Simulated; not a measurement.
# In2O3: moving one atom along a line

Aim: for In2O3, map the energy as atom 1 (In) is pushed off its site.

Method: DFT r2SCAN, scalar-relativistic, plane waves, PAW.

## 1. The starting structure

It takes space group R-3c (No. 167, trigonal). The conventional cell has a = 5.508 Å, b = 5.508 Å, c = 14.560 Å, α = 90.00°, β = 90.00°, γ = 120.00°. In (site symmetry 3) is surrounded by 6 O at 2.13 to 2.26 Å. Around O (site symmetry 2) lie 4 In at 2.13 to 2.26 Å.

Structure file:

```xyz
10
Lattice="2.7539 1.5900 4.8534 -2.7539 1.5900 4.8534 0.0000 -3.1800 4.8534" Properties=species:S:1:pos:R:3 pbc="T T T"
In    0.0000    0.0000    5.1990
In    0.0000    0.0000    2.0811
In    0.0000    0.0000    9.3612
In    0.0000    0.0000   12.4792
O    -1.1204    1.5900    8.4935
O    -0.8167   -1.7653    8.4935
O     1.9372    0.1753    8.4935
O     1.1204   -1.5900    6.0668
O     0.8167    1.7653    6.0668
O    -1.9372   -0.1753    6.0668
```

This cell was relaxed beforehand with the same method: volume 12.75 Å³/atom, gap on the mesh 1.80 eV.

## 2. The reference cell

The reference gives a free energy of -25861.4693 eV, pressure 0.01 GPa, largest force 0.002 eV/Å and gap on the mesh 1.80 eV. It was computed beforehand with the settings of the runs below.

## 3. Next: moving one atom along a line

Atom 1 (In) is moved by x along the Cartesian unit vector (0.000, 0.000, -1.000); the cell and all other atoms stay fixed. Forces below are components along that vector, summed over the moved atoms. In a periodic cell its images move with it.

## 4. Point x = -0.200 Å

File input.yaml:

```yaml
crystal:
  lattice:
    - [2.7539365881, 1.5899860304, 4.8534198897]
    - [-2.7539365881, 1.5899860304, 4.8534198897]
    - [0.0, -3.1799720609, 4.8534198897]
  atoms:
    - { symbol: In, position: [0.3708064246, 0.3708064246, 0.3708064246] }
    - { symbol: In, position: [0.1429295942, 0.1429295942, 0.1429295942] }
    - { symbol: In, position: [0.6429295942, 0.6429295942, 0.6429295942] }
    - { symbol: In, position: [0.8570704058, 0.8570704058, 0.8570704058] }
    - { symbol: O, position: [0.5465740405, 0.9534259595, 0.25] }
    - { symbol: O, position: [0.25, 0.5465740405, 0.9534259595] }
    - { symbol: O, position: [0.9534259595, 0.25, 0.5465740405] }
    - { symbol: O, position: [0.4534259595, 0.0465740405, 0.75] }
    - { symbol: O, position: [0.75, 0.4534259595, 0.0465740405] }
    - { symbol: O, position: [0.0465740405, 0.75, 0.4534259595] }
basis:
  ecutwfc: 500
kpoints:
  mp_grid: { grid: [6, 6, 6] }
hamiltonian:
  xc: r2scan
scf:
  occupations: { method: gaussian, width: 0.05 }
output:
  forces: true
  stress: true
  eigenvalues: true
```

The run is started by

```console
$ dft run input.yaml --threads 2 --pin off --max-ram 5120MiB --backend cpu --events-out ev --progress --plain --runs-dir out
```

The log of the run (excerpt; [...] marks lines left out):

```text
Warning: RAYON_NUM_THREADS=2 ignored (pool sized by the plan → 2); use --threads N
[...]
Pseudopotentials: kind: paw
Pseudopotential: In, paw, valence charge 13, recommended cutoff 500 eV (meta_gga), In.paw
Pseudopotential: O, paw, valence charge 6, recommended cutoff 500 eV (meta_gga), O.paw
Functional definition: r2SCAN
[...]
Crystal: 10 atoms, lattice volume = 127.511 Å³
Basis set: ecut = 500 eV, 3227 PW (Γ), exchange–correlation on 180×180×180 points (64 copies of the dense FFT grid, shifted against one another)
Bands: 54, of which v1, the nominal top of the filled ones, is band 44 counted from 1 (43 counted from 0)
Symmetry: 3 space group operations
Space group: R3 (ITA 146), of the structure as read, at distance tolerance 5.0e-5 Å
k-points: 40 of 216 (time reversal used)
[...]
SCF iter   1: F=—  HF=-25861.100974 eV  |F-HF|=—  |Δ(HF+E_count)|=         —  Δρ=1.17e-2  dr2=1.27e-1  dr2_τ=3.38e-1  ethr=1.77e-3  ⟨swp⟩=6.2  Hψ=8689  notcnv=0  defer=20
[...]
SCF iter   8: F=-25861.246696 eV  HF=-25861.246696 eV  |F-HF|=2.47e-10  |Δ(HF+E_count)|=   4.73e-8  Δρ=2.67e-6  dr2=1.02e-8  dr2_τ=8.34e-10  ethr=1.14e-10  ⟨swp⟩=5.0  Hψ=7252  notcnv=0
[...]
SCF converged after 8 iterations
Free energy (F): -25861.246696 eV
[...]
E sigma→0 (E₀):  -25861.246696 eV
Fermi energy:    9.364821 eV
[...]
--- Forces (eV/Å), atoms counted from 1 ---
  atom   1  In     0.00000000     0.00000000    -2.02908301
  atom   2  In    -0.00000000    -0.00000000     0.97086765
  atom   3  In     0.00000000     0.00000000    -0.41030414
  atom   4  In     0.00000000    -0.00000000     0.56795720
  atom   5  O     -0.04023890    -0.01848520     0.08859981
  atom   6  O      0.03612811    -0.02560531     0.08859981
  atom   7  O      0.00411080     0.04409051     0.08859981
  atom   8  O      0.27042102    -0.38412922     0.21158809
[...]
--- Stress (GPa, compression-positive) ---
        1.436497      -0.000000       0.000000
        0.000000       1.436497       0.000000
       -0.000000       0.000000      -2.011179
  P = ⅓ Tr σ = 0.2873 GPa (2.873 kbar)
--- Band table (eV; the first three rows and the last of 40) ---
[...]
```

Wall time 20 s (2 threads of Intel Xeon Platinum 8488C (Sapphire Rapids), shared host); peak memory 0.87 GiB.

## 5. At x = 0.150 Å

Edit input.yaml of step 4 so:

```diff
@@ -6,3 +6,3 @@
   atoms:
-    - { symbol: In, position: [0.3708064246, 0.3708064246, 0.3708064246] }
+    - { symbol: In, position: [0.3467683917, 0.3467683917, 0.3467683917] }
     - { symbol: In, position: [0.1429295942, 0.1429295942, 0.1429295942] }
```

The run is started by

```console
$ dft run input.yaml --threads 2 --pin off --max-ram 5120MiB --backend cpu --events-out ev --progress --plain --runs-dir out
```

The log of the run (excerpt; [...] marks lines left out):

```text
[...]
SCF converged after 8 iterations
Free energy (F): -25861.305414 eV
[...]
E sigma→0 (E₀):  -25861.305414 eV
Fermi energy:    9.356690 eV
[...]
--- Forces (eV/Å), atoms counted from 1 ---
  atom   1  In    -0.00000000    -0.00000000     2.30010704
  atom   2  In     0.00000000     0.00000000    -0.93255726
  atom   3  In    -0.00000000    -0.00000000     0.38903387
  atom   4  In     0.00000000     0.00000000    -0.46526118
  atom   5  O      0.27072663     0.00889412    -0.26485858
  atom   6  O     -0.14306585     0.23000908    -0.26485858
  atom   7  O     -0.12766079    -0.23890320    -0.26485858
  atom   8  O     -0.13604680     0.17947037    -0.16558345
[...]
--- Stress (GPa, compression-positive) ---
        0.233483       0.000000      -0.000000
       -0.000000       0.233483      -0.000000
        0.000000      -0.000000       2.371735
  P = ⅓ Tr σ = 0.9462 GPa (9.462 kbar)
--- Band table (eV; the first three rows and the last of 40) ---
[...]
```

Wall time 18 s (2 threads of Intel Xeon Platinum 8488C (Sapphire Rapids), shared host); peak memory 0.88 GiB.

## 6. At x = -0.100 Å

Edit input.yaml of step 5 so:

```diff
@@ -6,3 +6,3 @@
   atoms:
-    - { symbol: In, position: [0.3467683917, 0.3467683917, 0.3467683917] }
+    - { symbol: In, position: [0.3639384152, 0.3639384152, 0.3639384152] }
     - { symbol: In, position: [0.1429295942, 0.1429295942, 0.1429295942] }
```

The run is started by

```console
$ dft run input.yaml --threads 2 --pin off --max-ram 5120MiB --backend cpu --events-out ev --progress --plain --runs-dir out
```

The log of the run (excerpt; [...] marks lines left out):

```text
[...]
SCF converged after 8 iterations
Free energy (F): -25861.408680 eV
[...]
E sigma→0 (E₀):  -25861.408680 eV
Fermi energy:    9.338306 eV
[...]
--- Forces (eV/Å), atoms counted from 1 ---
  atom   1  In     0.00000000     0.00000000    -1.16207968
  atom   2  In     0.00000000    -0.00000000     0.52194811
  atom   3  In     0.00000000     0.00000000    -0.22143965
  atom   4  In     0.00000000    -0.00000000     0.29216972
  atom   5  O     -0.05289778    -0.00803553     0.07780212
  atom   6  O      0.03340787    -0.04179305     0.07780212
  atom   7  O      0.01948991     0.04982859     0.07780212
  atom   8  O      0.12323497    -0.17452719     0.11199876
[...]
--- Stress (GPa, compression-positive) ---
        0.524454       0.000000       0.000000
       -0.000000       0.524454       0.000000
        0.000000       0.000000      -1.132973
  P = ⅓ Tr σ = -0.0280 GPa (-0.280 kbar)
--- Band table (eV; the first three rows and the last of 40) ---
[...]
```

Run time: 17 s. Hardware: 2 threads of Intel Xeon Platinum 8488C (Sapphire Rapids), shared host; peak memory 0.88 GiB.

## 7. x = 0.050 Å

Edit input.yaml of step 6 so:

```diff
@@ -6,3 +6,3 @@
   atoms:
-    - { symbol: In, position: [0.3639384152, 0.3639384152, 0.3639384152] }
+    - { symbol: In, position: [0.3536364011, 0.3536364011, 0.3536364011] }
     - { symbol: In, position: [0.1429295942, 0.1429295942, 0.1429295942] }
```

The run is started by

```console
$ dft run input.yaml --threads 2 --pin off --max-ram 5120MiB --backend cpu --events-out ev --progress --plain --runs-dir out
```

The log of the run (excerpt; [...] marks lines left out):

```text
[...]
SCF converged after 8 iterations
Free energy (F): -25861.452412 eV
[...]
E sigma→0 (E₀):  -25861.452412 eV
Fermi energy:    9.340417 eV
[...]
--- Forces (eV/Å), atoms counted from 1 ---
  atom   1  In     0.00000000    -0.00000000     0.69039120
  atom   2  In     0.00000000     0.00000000    -0.28812752
  atom   3  In    -0.00000000    -0.00000000     0.12424586
  atom   4  In     0.00000000     0.00000000    -0.15358069
  atom   5  O      0.06218166     0.00332136    -0.06737446
  atom   6  O     -0.03396721     0.05219022    -0.06737446
  atom   7  O     -0.02821445    -0.05551158    -0.06737446
  atom   8  O     -0.05366110     0.07134010    -0.05693519
[...]
--- Stress (GPa, compression-positive) ---
       -0.065265       0.000000       0.000000
       -0.000000      -0.065265      -0.000000
       -0.000000      -0.000000       0.715457
  P = ⅓ Tr σ = 0.1950 GPa (1.950 kbar)
--- Band table (eV; the first three rows and the last of 40) ---
[...]
```

Wall time 17 s (2 threads of Intel Xeon Platinum 8488C (Sapphire Rapids), shared host); peak memory 0.88 GiB.

## 8. Point x = 0.200 Å

Edit input.yaml of step 7 so:

```diff
@@ -6,3 +6,3 @@
   atoms:
-    - { symbol: In, position: [0.3536364011, 0.3536364011, 0.3536364011] }
+    - { symbol: In, position: [0.343334387, 0.343334387, 0.343334387] }
     - { symbol: In, position: [0.1429295942, 0.1429295942, 0.1429295942] }
```

The run is started by

```console
$ dft run input.yaml --threads 2 --pin off --max-ram 5120MiB --backend cpu --events-out ev --progress --plain --runs-dir out
```

The log of the run (excerpt; [...] marks lines left out):

```text
[...]
SCF converged after 8 iterations
Free energy (F): -25861.167757 eV
[...]
E sigma→0 (E₀):  -25861.167757 eV
Fermi energy:    9.379160 eV
[...]
--- Forces (eV/Å), atoms counted from 1 ---
  atom   1  In    -0.00000000    -0.00000000     3.21897082
  atom   2  In     0.00000000     0.00000000    -1.29073376
  atom   3  In    -0.00000000    -0.00000000     0.52942644
  atom   4  In    -0.00000000     0.00000000    -0.62339965
  atom   5  O      0.42784568     0.01124069    -0.39662064
  atom   6  O     -0.22365756     0.36490488    -0.39662064
  atom   7  O     -0.20418812    -0.37614557    -0.39662064
  atom   8  O     -0.16632156     0.21606989    -0.21480226
[...]
--- Stress (GPa, compression-positive) ---
        0.632464       0.000001       0.000000
       -0.000001       0.632464      -0.000000
       -0.000000      -0.000000       3.341060
  P = ⅓ Tr σ = 1.5353 GPa (15.353 kbar)
--- Band table (eV; the first three rows and the last of 40) ---
[...]
```

It took 15 s on 2 threads of Intel Xeon Platinum 8488C (Sapphire Rapids), shared host; peak memory 0.86 GiB.

## 9. x = -0.150 Å

Edit input.yaml of step 8 so:

```diff
@@ -6,3 +6,3 @@
   atoms:
-    - { symbol: In, position: [0.343334387, 0.343334387, 0.343334387] }
+    - { symbol: In, position: [0.3673724199, 0.3673724199, 0.3673724199] }
     - { symbol: In, position: [0.1429295942, 0.1429295942, 0.1429295942] }
```

The run is started by

```console
$ dft run input.yaml --threads 2 --pin off --max-ram 5120MiB --backend cpu --events-out ev --progress --plain --runs-dir out
```

The log of the run (excerpt; [...] marks lines left out):

```text
[...]
SCF converged after 8 iterations
Free energy (F): -25861.338524 eV
[...]
E sigma→0 (E₀):  -25861.338524 eV
Fermi energy:    9.346370 eV
[...]
--- Forces (eV/Å), atoms counted from 1 ---
  atom   1  In     0.00000000     0.00000000    -1.63196886
  atom   2  In    -0.00000000    -0.00000000     0.75492610
  atom   3  In     0.00000000     0.00000000    -0.32039237
  atom   4  In     0.00000000    -0.00000000     0.43256086
  atom   5  O     -0.05347721    -0.01291116     0.09088508
  atom   6  O      0.03792000    -0.03985705     0.09088508
  atom   7  O      0.01555722     0.05276821     0.09088508
  atom   8  O      0.19449541    -0.27566037     0.16407331
[...]
--- Stress (GPa, compression-positive) ---
        0.938881      -0.000000      -0.000000
        0.000000       0.938881       0.000000
       -0.000000       0.000000      -1.603509
  P = ⅓ Tr σ = 0.0914 GPa (0.914 kbar)
--- Band table (eV; the first three rows and the last of 40) ---
[...]
```

Wall time 17 s (2 threads of Intel Xeon Platinum 8488C (Sapphire Rapids), shared host); peak memory 0.88 GiB.

## 10. Point x = 0.100 Å

Edit input.yaml of step 9 so:

```diff
@@ -6,3 +6,3 @@
   atoms:
-    - { symbol: In, position: [0.3673724199, 0.3673724199, 0.3673724199] }
+    - { symbol: In, position: [0.3502023964, 0.3502023964, 0.3502023964] }
     - { symbol: In, position: [0.1429295942, 0.1429295942, 0.1429295942] }
```

The run is started by

```console
$ dft run input.yaml --threads 2 --pin off --max-ram 5120MiB --backend cpu --events-out ev --progress --plain --runs-dir out
```

The log of the run (excerpt; [...] marks lines left out):

```text
Warning: RAYON_NUM_THREADS=2 ignored (pool sized by the plan → 2); use --threads N
[...]
[... 4 set-up lines as earlier in the session ...]
[...]
Crystal: 10 atoms, lattice volume = 127.511 Å³
Basis set: ecut = 500 eV, 3227 PW (Γ), exchange–correlation on 180×180×180 points (64 copies of the dense FFT grid, shifted against one another)
Bands: 54, of which v1, the nominal top of the filled ones, is band 44 counted from 1 (43 counted from 0)
[... 2 set-up lines as earlier in the session ...]
k-points: 40 of 216 (time reversal used)
[...]
SCF converged after 8 iterations
Free energy (F): -25861.399034 eV
[...]
E sigma→0 (E₀):  -25861.399034 eV
Fermi energy:    9.346282 eV
[...]
--- Forces (eV/Å), atoms counted from 1 ---
  atom   1  In    -0.00000000    -0.00000000     1.45738788
  atom   2  In     0.00000000     0.00000000    -0.59895644
  atom   3  In     0.00000000    -0.00000000     0.25368829
  atom   4  In     0.00000000     0.00000000    -0.30840541
  atom   5  O      0.15044298     0.00626776    -0.15533673
  atom   6  O     -0.08064953     0.12715356    -0.15533673
  atom   7  O     -0.06979345    -0.13342132    -0.15533673
  atom   8  O     -0.09853801     0.13124059    -0.11256876
[...]
--- Stress (GPa, compression-positive) ---
        0.005415       0.000000       0.000000
       -0.000000       0.005415      -0.000000
        0.000000      -0.000000       1.497648
  P = ⅓ Tr σ = 0.5028 GPa (5.028 kbar)
--- Band table (eV; the first three rows and the last of 40) ---
[...]
```

Wall time 17 s (2 threads of Intel Xeon Platinum 8488C (Sapphire Rapids), shared host); peak memory 0.88 GiB.

## 11. Point x = -0.050 Å

Edit input.yaml of step 10 so:

```diff
@@ -6,3 +6,3 @@
   atoms:
-    - { symbol: In, position: [0.3502023964, 0.3502023964, 0.3502023964] }
+    - { symbol: In, position: [0.3605044105, 0.3605044105, 0.3605044105] }
     - { symbol: In, position: [0.1429295942, 0.1429295942, 0.1429295942] }
```

The run is started by

```console
$ dft run input.yaml --threads 2 --pin off --max-ram 5120MiB --backend cpu --events-out ev --progress --plain --runs-dir out
```

The log of the run (excerpt; [...] marks lines left out):

```text
[...]
SCF converged after 8 iterations
Free energy (F): -25861.453508 eV
[...]
E sigma→0 (E₀):  -25861.453508 eV
Fermi energy:    9.336623 eV
[...]
--- Forces (eV/Å), atoms counted from 1 ---
  atom   1  In     0.00000000     0.00000000    -0.61875910
  atom   2  In    -0.00000000    -0.00000000     0.27111245
  atom   3  In    -0.00000000     0.00000000    -0.11397600
  atom   4  In     0.00000000    -0.00000000     0.14731998
  atom   5  O     -0.03564435    -0.00376060     0.04795959
  atom   6  O      0.02107895    -0.02898861     0.04795959
  atom   7  O      0.01456540     0.03274921     0.04795959
  atom   8  O      0.05764142    -0.08224272     0.05680819
[...]
--- Stress (GPa, compression-positive) ---
        0.208831       0.000000      -0.000000
       -0.000000       0.208831       0.000000
       -0.000000       0.000000      -0.593802
  P = ⅓ Tr σ = -0.0587 GPa (-0.587 kbar)
--- Band table (eV; the first three rows and the last of 40) ---
[...]
```

It took 17 s on 2 threads of Intel Xeon Platinum 8488C (Sapphire Rapids), shared host; peak memory 0.88 GiB.

## 12. x = 0.175 Å

Edit input.yaml of step 11 so:

```diff
@@ -6,3 +6,3 @@
   atoms:
-    - { symbol: In, position: [0.3605044105, 0.3605044105, 0.3605044105] }
+    - { symbol: In, position: [0.3450513894, 0.3450513894, 0.3450513894] }
     - { symbol: In, position: [0.1429295942, 0.1429295942, 0.1429295942] }
```

The run is started by

```console
$ dft run input.yaml --threads 2 --pin off --max-ram 5120MiB --backend cpu --events-out ev --progress --plain --runs-dir out
```

The log of the run (excerpt; [...] marks lines left out):

```text
Warning: RAYON_NUM_THREADS=2 ignored (pool sized by the plan → 2); use --threads N
[...]
[... 4 set-up lines as earlier in the session ...]
[...]
Crystal: 10 atoms, lattice volume = 127.511 Å³
Basis set: ecut = 500 eV, 3227 PW (Γ), exchange–correlation on 180×180×180 points (64 copies of the dense FFT grid, shifted against one another)
Bands: 54, of which v1, the nominal top of the filled ones, is band 44 counted from 1 (43 counted from 0)
[... 2 set-up lines as earlier in the session ...]
k-points: 40 of 216 (time reversal used)
[...]
SCF converged after 8 iterations
Free energy (F): -25861.242328 eV
[...]
E sigma→0 (E₀):  -25861.242328 eV
Fermi energy:    9.367748 eV
[...]
--- Forces (eV/Å), atoms counted from 1 ---
  atom   1  In     0.00000000    -0.00000000     2.75000655
  atom   2  In     0.00000000     0.00000000    -1.10844982
  atom   3  In    -0.00000000    -0.00000000     0.45865571
  atom   4  In     0.00000000     0.00000000    -0.54421876
  atom   5  O      0.34436885     0.01010039    -0.32793119
  atom   6  O     -0.18093162     0.29318198    -0.32793119
  atom   7  O     -0.16343723    -0.30328237    -0.32793119
  atom   8  O     -0.15207344     0.19921178    -0.19073477
[...]
--- Stress (GPa, compression-positive) ---
        0.410770       0.000001       0.000000
       -0.000001       0.410770      -0.000000
        0.000000      -0.000000       2.844349
  P = ⅓ Tr σ = 1.2220 GPa (12.220 kbar)
--- Band table (eV; the first three rows and the last of 40) ---
[...]
```

It took 15 s on 2 threads of Intel Xeon Platinum 8488C (Sapphire Rapids), shared host; peak memory 0.88 GiB.

## 13. Results of the scan

All points in order; energies are free energies above the reference cell:

| x (Å) | ΔE (meV/cell) | force on the moved atoms (eV/Å) | pressure (GPa) | gap on the mesh (eV) |
| --- | --- | --- | --- | --- |
| -0.200 | 222.6 | 2.029 | 0.3 | 1.66 |
| -0.150 | 130.8 | 1.632 | 0.1 | 1.72 |
| -0.100 | 60.6 | 1.162 | 0.0 | 1.76 |
| -0.050 | 15.8 | 0.619 | -0.1 | 1.79 |
| 0.000 | 0.0 | 0.001 | 0.0 | 1.80 |
| 0.050 | 16.9 | -0.690 | 0.2 | 1.81 |
| 0.100 | 70.3 | -1.457 | 0.5 | 1.81 |
| 0.150 | 163.9 | -2.300 | 0.9 | 1.79 |
| 0.175 | 227.0 | -2.750 | 1.2 | 1.76 |
| 0.200 | 301.6 | -3.219 | 1.5 | 1.74 |

## 14. Outcome

| quantity | value |
| --- | --- |
| force constant along x, over ±0.050 Å | 13.09 eV/Å² |

In words: Near the site the force constant is 13.09 eV/Å²; for the mass of In against a rigid frame that is a vibration of about 176 cm⁻¹. No sampled point lies below the undisturbed cell. The well is lopsided: x = 0.200 Å costs 302 meV against 223 meV on the other side. The gap on the mesh stays between 1.66 and 1.81 eV.
